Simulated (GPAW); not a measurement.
Runs of GPAW 26.7.0 on Cd2SeS. The structure is trigonal, space group P3m1 (No. 156). Conventional cell: a = 4.298 Å, b = 4.298 Å, c = 7.008 Å, α = 90.00°, β = 90.00°, γ = 120.00°. Around Cd (site symmetry 3m) lie 3 S at 2.60 Å and 1 Se at 2.69 Å. Cd (site symmetry 3m) has 1 S at 2.58 Å and 3 Se at 2.66 Å as nearest neighbours. Se (site symmetry 3m) is surrounded by 4 Cd at 2.66 to 2.69 Å. Around S (site symmetry 3m) lie 4 Cd at 2.58 to 2.60 Å. The cell comes from a database or a generator and needn't be the stable form of this composition.

| task | level | potentials or basis | k mesh | cutoff (eV) | smearing | response ecut | maxiter | response k mesh | response bands | kernels | mesh quality | gap on the mesh (eV) | pressure (GPa) | largest force (eV/Å) |
| --- | --- | --- | --- | --- | --- | --- | --- | --- | --- | --- | --- | --- | --- | --- |
| dielectric tensor | LDA | the program's PAW data sets (release 1.2.1) made for this functional, pw | 6 × 6 × 3 | 450 | fermi-dirac 0.001 eV | 80 eV | 150 | 14 × 14 × 8 | 58 | ["RPA", "ALDA", "LR0.1"] | not flagged | 0.40 | - | - |
| band structure | LDA | the program's PAW data sets (release 1.2.1) made for this functional, pw | 6 × 6 × 3 | 600 | fermi-dirac 0.05 eV | - | 150 | - | - | - | not flagged | 0.40 | -5.0 | 0.03 |
| single point | LDA | the program's PAW data sets (release 1.2.1) made for this functional, pw | 6 × 6 × 3 | 450 | fermi-dirac 0.05 eV | - | 120 | - | - | - | not flagged | 0.40 | (a) | 0.03 |
| band structure | PBEsol | PAW data sets generated in the run's folder for this functional, pw | 6 × 6 × 3 | 600 | fermi-dirac 0.05 eV | - | 150 | - | - | - | not flagged | 0.55 | -3.1 | 0.03 |

Alike in all rows: no spin polarisation; cell as given.

**Question.** Fill in the values left out.

**Answer.** (a) -5.8.

Caveats: the dielectric constant isn't converged in the k mesh (some runs); the gap is small at this level, which inflates the dielectric constant (some runs); the long-wavelength limit can be off by several per cent where d states take part (some runs); the cutoff is short for stress and forces, so pressures can be off by a GPa or more (some runs).

A k mesh can miss the band edges, and the runs leave out spin-orbit coupling on Cd, Se.

Time and hardware: 4 timed runs behind this (inputs of 4 atoms) needed 22 s to 17 min of wall time each, on one thread of Arm Neoverse V2. Of these: LDA single point, 22 s; PBEsol band structure, 2.5 min; LDA band structure, 2.5 min. Each time covers all that its run computed. The hosts were shared with other jobs.
